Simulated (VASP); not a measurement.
# Si2N2O (Sinoite) (Cmc2_1) in VASP: notebook

One crystal, Si2N2O (Sinoite), is run at these levels: PBEsol; tasks: dielectric tensor.

Everything below comes from runs of VASP 6.6.1. Logs are shortened: lines on timing, memory, paths and dates and some standing lists are left out, and cuts for length are marked.

## (1) Starting point

The structure is orthorhombic, space group Cmc2_1 (No. 36). Conventional cell: a = 8.869 Å, b = 5.493 Å, c = 4.849 Å, α = 90.00°, β = 90.00°, γ = 90.00°. Si (site symmetry 1) is surrounded by 1 O at 1.65 Å and 3 N at 1.67 to 1.76 Å. O (site symmetry m) is surrounded by 2 Si at 1.65 Å. N (site symmetry 1) is surrounded by 3 Si at 1.67 to 1.76 Å.

## (2) Dielectric tensor, PBEsol

Input file INCAR:

```
SYSTEM = Si2N2O
PREC = Accurate ; ENCUT = 400
EDIFF = 1E-5 ; ISMEAR = 0
SIGMA = 0.01 ; LREAL = .False.
LASPH = .True. ; NELM = 100
ALGO = Normal ; ISIF = 2
LWAVE = .False. ; LCHARG = .False.
GGA = PS ; LEPSILON = .True.
```

Input file KPOINTS:

```
regular mesh
0
Gamma
  6 6 5
  0 0 0
```

Input file POSCAR:

```
Si2N2O
1.0
    4.4345000000     -2.7465000000      0.0000000000
    4.4345000000      2.7465000000      0.0000000000
    0.0000000000      0.0000000000      4.8490000000
Si O N
4 2 4
Direct
    0.0278000000      0.3338000000      0.2310000000
    0.9722000000      0.6662000000      0.7310000000
    0.6662000000      0.9722000000      0.2310000000
    0.3338000000      0.0278000000      0.7310000000
    0.7875000000      0.2125000000      0.2700000000
    0.2125000000      0.7875000000      0.7700000000
    0.0913000000      0.3441000000      0.8760000000
    0.9087000000      0.6559000000      0.3760000000
    0.6559000000      0.9087000000      0.8760000000
    0.3441000000      0.0913000000      0.3760000000
```

Potentials or basis: VASP PAW PBE potentials, release 64 (Si, O, N).

Launch:

```console
cat potpaw_PBE.64/Si/POTCAR potpaw_PBE.64/O/POTCAR potpaw_PBE.64/N/POTCAR > POTCAR
mpirun -np 1 vasp_std > vasp.out
```

OUTCAR:

```text
SYSTEM = Si2N2O
   PREC = Accurate
   ENCUT = 400
   EDIFF = 1E-5
   ISMEAR = 0
   LREAL = .False.
   LASPH = .True.
   NELM = 100
   ISIF = 2
   GGA = PS
   LEPSILON = .True.

 Found     39 irreducible k-points:

 Following reciprocal coordinates:
            Coordinates               Weight
  0.000000  0.000000  0.000000      1.000000
  0.166667  0.000000  0.000000      4.000000
  0.333333 -0.000000  0.000000      4.000000
  0.500000  0.000000  0.000000      2.000000
  0.166667  0.166667  0.000000      2.000000
  0.333333  0.166667  0.000000      4.000000
   k-points           NKPTS =     39   k-points in BZ     NKDIM =     39   number of bands    NBANDS=     30
   number of dos      NEDOS =    301   number of ions     NIONS =     10
   total plane-waves  NPLWV =  41472
   dimension x,y,z NGX =    36 NGY =   36 NGZ =   32
   dimension x,y,z NGXF=    72 NGYF=   72 NGZF=   64
   ions per type =               4   2   4
   NGX,Y,Z   is equivalent  to a cutoff of  11.47, 11.47, 10.97 a.u.
   NGXF,Y,Z  is equivalent  to a cutoff of  22.95, 22.95, 21.94 a.u.
 SYSTEM =  Si2N2O
   PREC   = accura    normal or accurate (medium, high low for compatibility)
   ISTART =      0    job   : 0-new  1-cont  2-samecut
   ICHARG =      2    charge: 1-file 2-atom 10-const
   ISPIN  =      1    spin polarized calculation?
   LNONCOLLINEAR =      F non collinear calculations
   LSORBIT =      F    spin-orbit coupling
   LASPH  =      T    aspherical Exc in radial PAW
   ENCUT  =  400.0 eV  29.40 Ry    5.42 a.u.   8.51  8.51  7.91*2*pi/ulx,y,z
   NELM   =    100;   NELMIN=  2; NELMDL= -5     # of ELM steps
   EDIFF  = 0.1E-04   stopping-criterion for ELM
   LREAL  =      F    real-space projection
   EDIFFG = 0.1E-03   stopping-criterion for IOM
   NSW    =      0    number of steps for IOM
   IBRION =     -1    ionic relax: 0-MD 1-quasi-New 2-CG
   NFREE  =      0    steps in history (QN), initial steepest desc. (CG)
   ISIF   =      2    stress and relaxation
   ISYM   =      2    0-nonsym 1-usesym 2-fastsym
   POTIM  = 0.5000    time-step for ionic-motion
   TEBEG  =    0.0;   TEEND  =   0.0 temperature during run
   PSTRESS=    0.0 pullay stress
   NELECT =      48.0000    total number of electrons
   NUPDOWN=      -1.0000    fix difference up-down
   EMIN   =  10.00;   EMAX   =-10.00  energy-range for DOS
   EFERMI =   0.00;   METHOD = LEGACY
   ISMEAR =     0;   SIGMA  =   0.01  broadening in eV -4-tet -1-fermi 0-gaus
   EFERMI_NEDOS =   21; number of points for ismear=-14 and -15
   IALGO  =     38    algorithm
   IMIX   =      4    mixing-type and parameters
     AMIX     =   0.40;   BMIX     =  1.00
     AMIX_MAG =   1.60;   BMIX_MAG =  1.00
  volume/ion in A,a.u.               =      11.81        79.71
  Fermi-wavevector in a.u.,A,eV,Ry     =   1.212606  2.291493 20.006192  1.470414
  Thomas-Fermi vector in A             =   2.348085
   LORBIT       =      0    0 simple, 1 ext, 2 COOP (PROOUT), +10 PAW based schemes
   GGA     = PS    functional components
   LHFCALC =     F    Hartree Fock is set to
   AEXX    =    0.0000 exact exchange contribution
[... 266 lines left out ...]

 Free energy of the ion-electron system (eV)
  ---------------------------------------------------
  ---------------------------------------------------
  free energy    TOTEN  =        -0.76515599 eV

  energy without entropy =       -0.76515599

------------------------ aborting loop because EDIFF is reached ----------------------------------------

--------------------------------------- Ionic step        2  -------------------------------------------

------------------------ aborting loop because EDIFF is reached ----------------------------------------

--------------------------------------- Ionic step        3  -------------------------------------------

 Free energy of the ion-electron system (eV)
  ---------------------------------------------------
  ---------------------------------------------------
  free energy    TOTEN  =        -0.90178582 eV

  energy without entropy =       -0.90178582

------------------------ aborting loop because EDIFF is reached ----------------------------------------

 PIEZOELECTRIC TENSOR FIELD DIRECTION 3  (e Angst)
 -----------------------------------------------------------------------------
    -1.03472  0.00000  0.00000           ( -0.08045  0.00000  0.00000)
     0.00000 -3.29704  0.00000           (  0.00000 -0.17838  0.00000)
     0.00000  0.00000  3.80347           (  0.00000  0.00000  0.18121)

 PIEZOELECTRIC TENSOR FIELD DIRECTION 3  (C/m^2)
 -----------------------------------------------------------------------------
    -0.14036  0.00000  0.00000
     0.00000 -0.44723  0.00000
     0.00000  0.00000  0.51592

 MACROSCOPIC STATIC DIELECTRIC TENSOR (including local field effects in DFT)
 ------------------------------------------------------
           3.170934     0.000000     0.000000
           0.000000     3.417290     0.000000
           0.000000     0.000000     3.565025
 ------------------------------------------------------

 PIEZOELECTRIC TENSOR (including local field effects)  for field in x, y, z        (e  Angst)
          XX          YY          ZZ          XY          YZ          ZX
  --------------------------------------------------------------------------------
  x     0.00000     0.00000     0.00000     0.00000     0.00000    -1.16608
  y     0.00000     0.00000     0.00000     0.00000    -3.29477     0.00000
  z    -1.03472    -3.29704     3.80347     0.00000     0.00000     0.00000

 PIEZOELECTRIC TENSOR (including local field effects)  for field in x, y, z        (C/m^2)
          XX          YY          ZZ          XY          YZ          ZX
  --------------------------------------------------------------------------------
  x     0.00000     0.00000     0.00000     0.00000     0.00000    -0.15817
  y     0.00000     0.00000     0.00000     0.00000    -0.44692     0.00000
  z    -0.14036    -0.44723     0.51592     0.00000     0.00000     0.00000

 BORN EFFECTIVE CHARGES (including local field effects) (in |e|, cummulative output)
 ---------------------------------------------------------------------------------
 ion    1
    1     3.28766    -0.02280    -0.01431
    2     0.37106     3.28729     0.03637
    3     0.11482     0.00592     3.38004
 ion    2
    1     3.28766    -0.02280     0.01431
    2     0.37106     3.28729    -0.03637
    3    -0.11482    -0.00592     3.38004
 ion    3
    1     3.28766     0.02280     0.01431
    2    -0.37106     3.28729     0.03637
    3    -0.11482     0.00592     3.38004
 ion    4
    1     3.28766     0.02280    -0.01431
    2    -0.37106     3.28729    -0.03637
    3     0.11482    -0.00592     3.38004
 ion    5
[... 8 lines left out ...]
    1    -1.54926    -0.51532     0.31012
    2    -0.51969    -2.68104    -0.07222
    3     0.22081    -0.10920    -2.75504
 ion    8
    1    -1.54926    -0.51532    -0.31012
    2    -0.51969    -2.68104     0.07222
    3    -0.22081     0.10920    -2.75504
 ion    9
    1    -1.54926     0.51532    -0.31012
    2     0.51969    -2.68104    -0.07222
    3    -0.22081    -0.10920    -2.75504
 ion   10
    1    -1.54926     0.51532     0.31012
    2     0.51969    -2.68104     0.07222
    3     0.22081     0.10920    -2.75504
```

stdout:

```text
POSCAR found type information on POSCAR SiO N
 POSCAR found :  3 types and      10 ions
 scaLAPACK will be used
 -----------------------------------------------------------------------------
|                                                                             |
[... 28 lines left out ...]
 dielectric tensor                  component  3 :     0.022    -0.019     3.702
 Linear response to external field, progress :
  Direction:   1
 dielectric tensor                  component  1 :     3.171     0.104     0.000
 Linear response to external field, progress :
  Direction:   2
 dielectric tensor                  component  2 :     0.104     3.417     0.000
 Linear response to external field, progress :
  Direction:   3
 dielectric tensor                  component  3 :     0.022    -0.018     3.565
 Born effective charges drift removed
```

Run time: 7.4 min. Hardware: 1 thread of AMD EPYC 9R45 (Zen 5), shared host; peak memory 0.46 GiB.

The run converged, but some of its settings lie outside the range that counts as converged, so its numbers aren't taken as properties of the crystal.

What came out:

```yaml
Band_gap_on_the_k_mesh: 5.10 eV, direct
Electronic_dielectric_tensor_diagonal: 3.17, 3.42, 3.57
Born_charges_mean_of_the_diagonal: Si +3.32; O -1.98; N -2.33 e
```

Caveat: the cutoff is under 1.25 times the usual one of these potentials, so pressure, stress and relaxed cells hold a basis-set (Pulay) error; the PAW data sets were made with another functional, which shifts forces and pressure a little; an odd mesh through Γ misses points on the zone boundary, where band edges often lie.

## (3) Dielectric tensor, PBEsol

Input file INCAR:

```
SYSTEM = Si2N2O
PREC = Accurate ; ENCUT = 400
EDIFF = 1E-8 ; ISMEAR = 0
SIGMA = 0.01 ; LREAL = Auto
LASPH = .True. ; NELM = 100
ALGO = Normal ; ISIF = 2
LWAVE = .False. ; LCHARG = .False.
GGA = PS ; LEPSILON = .True.
```

KPOINTS is that of step 2.

POSCAR is that of step 2.

Potentials or basis: VASP PAW PBE potentials, release 64 (Si, O, N).

Launch:

```console
cat potpaw_PBE.64/Si/POTCAR potpaw_PBE.64/O/POTCAR potpaw_PBE.64/N/POTCAR > POTCAR
mpirun -np 1 vasp_std > vasp.out
```

OUTCAR:

```text
SYSTEM = Si2N2O
   PREC = Accurate
   ENCUT = 400
   EDIFF = 1E-8
   ISMEAR = 0
   LREAL = Auto
   LASPH = .True.
   NELM = 100
   ISIF = 2
   GGA = PS
   LEPSILON = .True.

 Found     39 irreducible k-points:

 Following reciprocal coordinates:
            Coordinates               Weight
  0.000000  0.000000  0.000000      1.000000
  0.166667  0.000000  0.000000      4.000000
  0.333333 -0.000000  0.000000      4.000000
  0.500000  0.000000  0.000000      2.000000
  0.166667  0.166667  0.000000      2.000000
  0.333333  0.166667  0.000000      4.000000
   k-points           NKPTS =     39   k-points in BZ     NKDIM =     39   number of bands    NBANDS=     30
   number of dos      NEDOS =    301   number of ions     NIONS =     10
   total plane-waves  NPLWV =  41472
   dimension x,y,z NGX =    36 NGY =   36 NGZ =   32
   dimension x,y,z NGXF=    72 NGYF=   72 NGZF=   64
   ions per type =               4   2   4
   NGX,Y,Z   is equivalent  to a cutoff of  11.47, 11.47, 10.97 a.u.
   NGXF,Y,Z  is equivalent  to a cutoff of  22.95, 22.95, 21.94 a.u.
 SYSTEM =  Si2N2O
   PREC   = accura    normal or accurate (medium, high low for compatibility)
   ISTART =      0    job   : 0-new  1-cont  2-samecut
   ICHARG =      2    charge: 1-file 2-atom 10-const
   ISPIN  =      1    spin polarized calculation?
   LNONCOLLINEAR =      F non collinear calculations
   LSORBIT =      F    spin-orbit coupling
   LASPH  =      T    aspherical Exc in radial PAW
   ENCUT  =  400.0 eV  29.40 Ry    5.42 a.u.   8.51  8.51  7.91*2*pi/ulx,y,z
   NELM   =    100;   NELMIN=  2; NELMDL= -5     # of ELM steps
   EDIFF  = 0.1E-07   stopping-criterion for ELM
[... 331 lines left out ...]

 MACROSCOPIC STATIC DIELECTRIC TENSOR (including local field effects in DFT)
 ------------------------------------------------------
           3.170844     0.000000     0.000000
           0.000000     3.417217     0.000000
           0.000000     0.000000     3.564965
 ------------------------------------------------------

 PIEZOELECTRIC TENSOR (including local field effects)  for field in x, y, z        (e  Angst)
          XX          YY          ZZ          XY          YZ          ZX
  --------------------------------------------------------------------------------
  x     0.00000     0.00000     0.00000     0.00000     0.00000    -1.16607
  y     0.00000     0.00000     0.00000     0.00000    -3.29446     0.00000
  z    -1.03462    -3.29657     3.80382     0.00000     0.00000     0.00000

 PIEZOELECTRIC TENSOR (including local field effects)  for field in x, y, z        (C/m^2)
          XX          YY          ZZ          XY          YZ          ZX
  --------------------------------------------------------------------------------
  x     0.00000     0.00000     0.00000     0.00000     0.00000    -0.15817
  y     0.00000     0.00000     0.00000     0.00000    -0.44688     0.00000
  z    -0.14034    -0.44716     0.51597     0.00000     0.00000     0.00000

 BORN EFFECTIVE CHARGES (including local field effects) (in |e|, cummulative output)
 ---------------------------------------------------------------------------------
 ion    1
    1     3.28754    -0.02284    -0.01432
    2     0.37107     3.28708     0.03644
    3     0.11480     0.00595     3.37998
 ion    2
    1     3.28754    -0.02284     0.01432
    2     0.37107     3.28708    -0.03644
    3    -0.11480    -0.00595     3.37998
 ion    3
    1     3.28754     0.02284     0.01432
    2    -0.37107     3.28708     0.03644
    3    -0.11480     0.00595     3.37998
 ion    4
    1     3.28754     0.02284    -0.01432
    2    -0.37107     3.28708    -0.03644
    3     0.11480    -0.00595     3.37998
 ion    5
[... 8 lines left out ...]
    1    -1.54909    -0.51539     0.31012
    2    -0.51980    -2.68091    -0.07247
    3     0.22083    -0.10915    -2.75501
 ion    8
    1    -1.54909    -0.51539    -0.31012
    2    -0.51980    -2.68091     0.07247
    3    -0.22083     0.10915    -2.75501
 ion    9
    1    -1.54909     0.51539    -0.31012
    2     0.51980    -2.68091    -0.07247
    3    -0.22083    -0.10915    -2.75501
 ion   10
    1    -1.54909     0.51539     0.31012
    2     0.51980    -2.68091     0.07247
    3     0.22083     0.10915    -2.75501
```

OSZICAR:

```text
N       E                     dE             d eps       ncg     rms          rms(c)
DAV:   1     0.226141533821E+03    0.22614E+03   -0.21132E+04  2340   0.119E+03
DAV:   2    -0.794057887187E+02   -0.30555E+03   -0.29588E+03  3170   0.283E+02
DAV:   3    -0.957209198553E+02   -0.16315E+02   -0.16258E+02  2808   0.754E+01
DAV:   4    -0.959720234654E+02   -0.25110E+00   -0.25065E+00  2922   0.984E+00
[... 11 lines left out ...]
RMM:   8    -0.901720648531E+00   -0.23655E-03   -0.26812E-06  4003   0.845E-03    0.101E-03
RMM:   9    -0.901754443610E+00   -0.33795E-04   -0.91840E-07  4224   0.210E-03    0.353E-04
RMM:  10    -0.901760587672E+00   -0.61441E-05   -0.85229E-07  4112   0.126E-03    0.184E-04
RMM:  11    -0.901759546539E+00    0.10411E-05   -0.99229E-07  4096   0.969E-04    0.328E-05
RMM:  12    -0.901758298331E+00    0.12482E-05   -0.72928E-07  3513   0.782E-04    0.168E-05
RMM:  13    -0.901758319957E+00   -0.21626E-07   -0.87069E-07  3242   0.763E-04    0.518E-06
```

stdout:

```text
POSCAR found type information on POSCAR SiO N
 POSCAR found :  3 types and      10 ions
 scaLAPACK will be used
 -----------------------------------------------------------------------------
|                                                                             |
[... 45 lines left out ...]
 dielectric tensor                  component  3 :     0.022    -0.018     3.702
 Linear response to external field, progress :
  Direction:   1
 dielectric tensor                  component  1 :     3.171     0.104     0.000
 Linear response to external field, progress :
  Direction:   2
 dielectric tensor                  component  2 :     0.104     3.417     0.000
 Linear response to external field, progress :
  Direction:   3
 dielectric tensor                  component  3 :     0.022    -0.018     3.565
 Born effective charges drift removed
```

Run time: 16 min. Hardware: 1 thread of AMD EPYC 9R45 (Zen 5), shared host; peak memory 0.43 GiB.

These settings aren't checked as converged: the numbers below hold their error.

Results:

```
Band gap on the k mesh                  : 5.10 eV, direct
Electronic dielectric tensor (diagonal) : 3.17, 3.42, 3.56
Born charges (mean of the diagonal)     : Si +3.32; O -1.98; N -2.33 e
```

Caveat: the cutoff is under 1.25 times the usual one of these potentials, so pressure, stress and relaxed cells hold a basis-set (Pulay) error; the PAW data sets were made with another functional, which shifts forces and pressure a little; an odd mesh through Γ misses points on the zone boundary, where band edges often lie.

## (4) For comparison

An earlier run on the cell as given: functional PBE; potentials or basis VASP PAW PBE potentials, release 64 (Si, O, N); cutoff 520 eV; k mesh 6 × 6 × 6; occupations fermi-dirac, width 0.05 eV; no spin polarisation.

* Pressure: 6.2 GPa
* Largest force: 2.204 eV/Å
* Band gap on the k mesh: 5.21 eV, direct
